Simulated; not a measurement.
A plane-wave DFT run (scalar-relativistic PAW potentials unless the input names others): input and command.

```yaml
crystal:
  lattice:
    - [2.8137622833, 0.0, 0.0]
    - [-1.4068811417, 2.4367896176, 0.0]
    - [0.0, 0.0, 7.7860785296]
  atoms:
    - { symbol: W, position: [0.3333333333, 0.6666666667, 0.75] }
    - { symbol: W, position: [0.6666666667, 0.3333333333, 0.25] }
    - { symbol: "N", position: [0.0, 0.0, 0.9096526723] }
    - { symbol: "N", position: [0.0, 0.0, 0.0903473277] }
    - { symbol: "N", position: [0.0, 0.0, 0.4096526723] }
    - { symbol: "N", position: [0.0, 0.0, 0.5903473277] }
  symmetry: { detect: false }
basis:
  ecutwfc: 420
kpoints:
  mp_grid: { grid: [12, 12, 4] }
hamiltonian:
  xc: pbe
scf:
  occupations: { method: gaussian, width: 0.05 }
  mixing: { preconditioner: resta }
output:
  forces: true
  eigenvalues: true
  stress: true
```

```bash
dft run input.yaml --threads 2 --pin off --max-ram 5120MiB --backend cpu --events-out ev --progress --plain --runs-dir out
```

Abridged log:
```
Pseudopotentials: kind: paw
Pseudopotential: W, paw, valence charge 14, recommended cutoff 420 eV (normal)
Pseudopotential: N, paw, valence charge 5, recommended cutoff 420 eV (normal)
Functional definition: PBE
Crystal: 6 atoms, lattice volume = 53.386 Å³
Basis set: ecut = 420 eV, 1047 PW (Γ), exchange–correlation on 40×40×108 points (8 copies of the dense FFT grid, shifted against one another)
Bands: 30, of which v1, the nominal top of the filled ones, is band 24 counted from 1 (23 counted from 0)
Symmetry: 1 space group operations
k-points: 292 of 576 (time reversal used)
Initial density: superposition of atomic densities (neutral atoms: chi_scale 0, normalization atom), corrected by the library's trained network
Initial wavefunctions: pseudopotential atomic-orbital guess
Functional: x = pbe(κ = 0.804, μ = 0.21951497), c = pbe(β = 0.06672455)
SCF iter   1: F=—  HF=-22306.729136 eV  |F-HF|=—  |Δ(HF+E_count)|=         —  Δρ=1.64e-2  dr2=1.10e-1  ethr=1.77e-3  ⟨swp⟩=6.0  Hψ=38925  notcnv=0
SCF iter   2: F=—  HF=-22306.714262 eV  |F-HF|=—  |Δ(HF+E_count)|=   1.49e-2  Δρ=7.33e-3  dr2=1.51e-2  ethr=2.29e-4  ⟨swp⟩=2.0  Hψ=12433  notcnv=0  defer=451
SCF iter   3: F=—  HF=-22306.712926 eV  |F-HF|=—  |Δ(HF+E_count)|=   1.34e-3  Δρ=3.12e-3  dr2=3.78e-3  ethr=3.15e-5  ⟨swp⟩=2.3  Hψ=12694  notcnv=0  defer=159
automatic band count: iteration 3 solves 29 bands in place of 30: the levels show a gap, and the empty bands left out lie too high to hold charge; the band table lists the bands solved (type scf.n_extra_bands for more)
SCF iter   4: F=—  HF=-22306.712582 eV  |F-HF|=—  |Δ(HF+E_count)|=   3.44e-4  Δρ=5.15e-4  dr2=9.72e-5  ethr=7.88e-6  ⟨swp⟩=2.5  Hψ=12196  notcnv=0  defer=159
SCF iter   5: F=—  HF=-22306.712625 eV  |F-HF|=—  |Δ(HF+E_count)|=   4.38e-5  Δρ=7.72e-5  dr2=2.52e-6  ethr=2.03e-7  ⟨swp⟩=2.0  Hψ=12821  notcnv=0  defer=159
SCF iter   6: F=-22306.712628 eV  HF=-22306.712628 eV  |F-HF|=1.76e-8  |Δ(HF+E_count)|=   3.11e-6  Δρ=1.42e-5  dr2=9.65e-8  ethr=2.08e-10  ⟨swp⟩=7.2  Hψ=46186  notcnv=0
SCF 1 converged in 6 iterations: F = -22306.712628 eV  dr2 = 9.65e-8
SCF converged after 6 iterations
Free energy (F): -22306.712628 eV
Harris-Foulkes:  -22306.712628 eV  (|F-HF|=1.76e-8)
Internal energy: -22306.712628 eV  (E = F + TS)
E sigma→0 (E₀):  -22306.712628 eV
Fermi energy:    19.670122 eV
--- Forces (eV/Å), atoms counted from 1 ---
  atom   1  W     -0.00000053     0.00000003     0.00025437
  atom   2  W     -0.00000007     0.00000029    -0.00014346
  atom   3  N      0.00000028    -0.00000008     1.05196745
  atom   4  N      0.00000004    -0.00000021    -1.05194164
  atom   5  N      0.00000007    -0.00000028     1.05189732
  atom   6  N      0.00000033     0.00000011    -1.05186645
--- Stress (GPa, compression-positive) ---
       39.162418       0.000004       0.000000
        0.000004      39.162416       0.000000
        0.000000       0.000000      17.533355
  P = ⅓ Tr σ = 31.9527 GPa (319.527 kbar)
```

Apart from outputs and empty bands, the input differs from a reference run on usual settings in crystal.symmetry: not typed → {"detect": false}; scf.mixing.preconditioner: not typed → "resta". The reference, at the same geometry (not necessarily relaxed), gave pressure 31.95 GPa, largest force 1.052 eV/Å, gap on the mesh 1.19 eV. This run converged in 6 SCF iterations (reference: 6) with an energy at zero smearing within 0.01 meV/atom of the reference's, pressure 31.95 GPa, largest force 1.052 eV/Å, gap on the mesh 1.19 eV.

The run took 21 s on 2 threads of Intel(R) Xeon(R) Platinum 8259CL CPU @ 2.50GHz (Skylake/Cascade Lake), with other jobs on the host, peak memory 0.65 GiB.